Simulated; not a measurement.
Computed with an electronic-structure code, DFT PBEsol, scalar-relativistic, plane waves, PAW. Cutoff 420 eV, Γ-centred k meshes of 576 to 2744 points, fixed occupations in insulators, in metals Fermi–Dirac smearing of 0.15 eV (Gaussian, 0.2 eV, where magnetic), no spin polarisation. Values of metals depend on mesh and smearing. Spin–orbit coupling is left out. Each crystal stands at its own equilibrium volume, in the symmetry named.

Question: Order these crystals by the shear modulus (Hill), lowest first.
A. B2W (P6_3/mmc, 12 atoms in the cell, 9.1 Å³/atom, W next to 10 B)
B. ScGa3 (Pm-3m, 4 atoms in the cell, 16.6 Å³/atom, Sc next to 12 Ga)
C. YS (Fm-3m, 2 atoms in the cell, 20.4 Å³/atom, S next to 6 Y)

Answer: B (45 GPa), C (49 GPa), A (236 GPa).

Cost: 3 runs of about 26 core-minutes in all, on Intel Xeon 6975P-C (Granite Rapids), Intel Xeon Platinum 8259CL (Skylake/Cascade Lake), Arm Neoverse V1 (shared hosts).